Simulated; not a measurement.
**Ta₂O₅: field gradients against cell size**

Reference cell: a structure deposited in the COD whose atoms were relaxed with PBE, the cell held.

Space group Pccm (No. 49); a = 3.6770, b = 6.2170, c = 7.7940 Å.

```
site  Wyckoff  site symmetry       x       y       z
 Ta1       2b          ..2/m  0.5000  0.5000  0.5000
 Ta3       2a          ..2/m  0.0000  0.0000  0.5000
  O5       4q            ..m  0.9986  0.6780  0.5000
  O9       2h            222  0.5000  0.5000  0.7500
 O11       2d          ..2/m  0.5000  0.0000  0.5000
 O13       2e            222  0.0000  0.0000  0.7500
```

One atom of each set is listed.

All values are calculated (DFT, PBE, plane waves and PAW, scalar-relativistic, 420 eV cutoff, Γ-centred 7×4×3 k-points, Fermi–Dirac smearing 0.02 eV), not measured.

The cell is scaled uniformly, and the ions relax again at each size. Five of the sites with a gradient are followed.

(1) How do the gradients (10²¹ V/m²) respond?

At this cell the PBE pressure is 8 GPa (principal stresses up to 16 GPa in size), so it isn't the equilibrium cell of PBE. The entry's cell may itself be off. This high-symmetry form of Ta2O5 is unstable when cold, to bending of the straight metal–oxygen–metal chains of this idealised model. The symmetry of the cell holds that distortion back, wholly or in part, and it would change the field gradients, the more the larger the distortion. Without spin–orbit coupling the gradients at and beside Ta can be off by some per cent, at some sites by more. With these PAW files V_zz is typically within 2 to 3 % of all-electron values, but misses above 10 % occur on Ta. With a gap of 0.4 eV on this mesh, the gradients can still move by some per cent as the k-mesh gets denser. On some sites the largest principal value moves to another axis along the series, and the sign of V_zz can flip with it.

Answers

(1) 

```csv
V/V₀,Ta1 V_zz (η),Ta3 V_zz (η),O5 V_zz (η),O9 V_zz (η),O11 V_zz (η)
0.94,78.6 (0.75),53.5 (0.95),6.08 (0.37),2.84 (0.55),7.61 (0.27)
0.96,76.4 (0.75),51.6 (0.95),6.16 (0.43),2.67 (0.77),7.40 (0.20)
0.98,74.4 (0.74),49.8 (0.96),6.23 (0.48),-2.52 (0.99),7.19 (0.13)
1.00,72.4 (0.74),47.9 (0.96),6.30 (0.53),-2.66 (0.76),6.99 (0.05)
1.02,70.5 (0.74),46.1 (0.96),6.37 (0.58),-2.80 (0.56),6.80 (0.03)
1.04,68.7 (0.74),44.5 (0.96),6.43 (0.63),-2.94 (0.38),6.62 (0.11)
1.06,66.9 (0.74),42.9 (0.96),6.49 (0.68),-3.08 (0.23),6.44 (0.19)
```

Logarithmic slopes d ln|V_zz|/d ln V over the series, for the sites that change steadily: Ta1 -1.3, Ta3 -1.8, O5 0.5, O11 -1.4. Point charges on a uniformly scaled lattice would give −1; atoms that shift within the cell as it changes, and charge that moves in the bonds, make the difference.

Timing: 7 timed runs behind this (inputs of 14 atoms) took 11 to 17 s of wall time each (median 16 s), on 4 threads of Arm Neoverse V1. Launch command: `dft run input.yaml --threads 4 --pin off --max-ram 8192MiB --backend cpu --events-out ev --progress --plain --runs-dir out`. The hosts were shared, so the times are rough. The program was a development build.
